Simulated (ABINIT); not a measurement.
Input of an ABINIT 10.8.3 (patched build) run:

The input run.abi:

```
# Datasets: ground state, then fixed potential
ndtset 2

# Pseudopotentials
pp_dirpath "./"
pseudos "Ta.GGA_PBE-JTH.xml, C.GGA_PBE-JTH.xml"

# Structure
acell 3*1.0 Angstrom
rprim
     0.0000000000     2.2230000000     2.2230000000
     2.2230000000     0.0000000000     2.2230000000
     2.2230000000     2.2230000000     0.0000000000
ntypat 2
znucl 73 6
natom 2
typat 1 2
xcart
     0.0000000000     0.0000000000     0.0000000000
     2.2230000000     2.2230000000     2.2230000000 Angstrom

# Plane-wave basis
ecut 517.016339 eV
pawecutdg 38.0
pawxcdev 0

# Exchange and correlation
ixc 11

# Bands and occupations
occopt 3
tsmear 0.00183747

# DFT+U
usepawu 1
lpawu 2 -1
upawu 0.0 0.0 eV
jpawu 0.0 0.0 eV

# SCF cycle
nstep 100

# Output
iomode 3
prtwf 0
prteig 0
prtebands 0
enunit 2
prtden1 1
prtvha1 1
prtvclmb1 1
prtpot1 1

# Dataset 1
kptopt1 1
ngkpt1 10 10 10
nshiftk1 1
shiftk1 0.0 0.0 0.0
nband1 13
tolvrs1 1.0e-9

# Dataset 2: density of states
iscf2 -3
getden2 1
nband2 17
nbdbuf2 4
tolwfr2 1.0e-10
kptopt2 1
ngkpt2 14 14 14
nshiftk2 1
shiftk2 0.0 0.0 0.0
prtdos2 3
dosdeltae2 0.02 eV
natsph 2
iatsph 1 2
```

Potentials or basis: JTH PAW PBE v2.0.

Run with:

```console
$ abinit run.abi > log 2>&1
```

(1) Estimate the pressure.

(2) Predict the band gap on the k mesh.

## Answers

(1) 6.6 GPa.

(2) none (metal or under the smearing width).

Caveat: U without spin polarisation on a metal has little footing; the U is typed as a test and isn't derived for this compound.

Cost: the ABINIT run behind this (2 atoms in its input) took 58 s of wall time on one thread of Arm Neoverse V2. The host was shared with other jobs.
